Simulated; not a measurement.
Across 4 crystals: the Stoner enhancement

Functional: PBEsol. Free runs of these cells end without moments; the starts listed are those of the smallest held moment. χ is M over the holding field at the smallest held moment (default PAW files), N(E_F) the unpolarised density of states averaged over the smearing, and S = χ/(μB·N) the Stoner enhancement; on these meshes S is rough.

Cells, held fixed (database entries or supercells of them):
- NiBi (P6_3/mmc): cell vectors (4.118, 0.000, 0.000); (-2.059, 3.566, 0.000); (0.000, 0.000, 5.244) Å; Ni1 (0.000 0.000 0.500), Ni2 (0.000 0.000 0.000), Bi3 (0.333 0.667 0.250), Bi4 (0.667 0.333 0.750); starts Ni1 0.05 μB, Ni2 0.05 μB; 10×10×7 mesh, smearing 0.05 eV
- NiAgSe2 (R3m): cell vectors (1.821, 1.051, 6.920); (-1.821, 1.051, 6.920); (0.000, -2.102, 6.920) Å; Ni1 (0.003 0.003 0.003), Ag2 (0.851 0.851 0.851), Se3 (0.728 0.728 0.728), Se4 (0.274 0.274 0.274); starts Ni1 0.2 μB; 8×8×8 mesh, smearing 0.05 eV
- HfNi (Cmcm): cell vectors (1.601, -4.917, 0.000); (1.601, 4.917, 0.000); (0.000, 0.000, 4.035) Å; Hf1 (0.861 0.139 0.750), Hf2 (0.139 0.861 0.250), Ni3 (0.584 0.416 0.750), Ni4 (0.416 0.584 0.250); starts Hf1 0.05 μB, Hf2 0.05 μB, Ni3 0.05 μB, Ni4 0.05 μB; 9×9×7 mesh, smearing 0.08 eV
- LuNiC2 (Amm2): cell vectors (3.448, 0.000, 0.000); (0.000, 2.228, 2.957); (0.000, -2.228, 2.957) Å; Lu1 (0.000 0.998 0.998), Ni2 (0.500 0.389 0.389), C3 (0.500 0.853 0.545), C4 (0.500 0.545 0.853); starts Ni2 0.2 μB; 8×8×8 mesh, smearing 0.05 eV

```
        crystal  N(E_F) (states/eV/atom)  χ (μB/atom per 1000 T)    S
NiBi (P6_3/mmc)                     0.71                   0.088  2.1
  NiAgSe2 (R3m)                     0.67                   0.077  2.0
    HfNi (Cmcm)                     0.64                   0.050  1.3
  LuNiC2 (Amm2)                        ?                       ?  1.2
```

(1) What belongs in the row "LuNiC2 (Amm2)", column "N(E_F) (states/eV/atom)"?

(2) Fill in "χ (μB/atom per 1000 T)" for the row "LuNiC2 (Amm2)".

The series draws on cells whose two smallest held moments give the same S within 15 % and whose N(E_F) agrees with the run's entropy; others aren't listed.

The PAW files were made with PBE; the program remakes their cores once for the run's functional and then keeps them frozen. The runs typed with the search for lower states off end where their start leads. Spin–orbit coupling is left out although heavy atoms are present. These are results for the start and cell typed. The real compound can order otherwise, in a larger cell, or not at all, since semilocal functionals without spin fluctuations often overstate magnetism; near a collapse of the moment, mesh and smearing move it by tens of per cent.

Answers

(1) 0.26.

(2) 0.018.

Cost: 8 timed runs behind this (inputs of 4 atoms) needed 4.7 to 26 s of wall time each (median 13 s), on 2 threads of Arm Neoverse V2 or Intel Xeon 6975P-C (Granite Rapids). Launch command: `dft run input.yaml --threads 2 --pin off --max-ram 6144MiB --backend cpu --events-out ev --progress --plain --runs-dir out`. The hosts were shared, and the program was a development build.
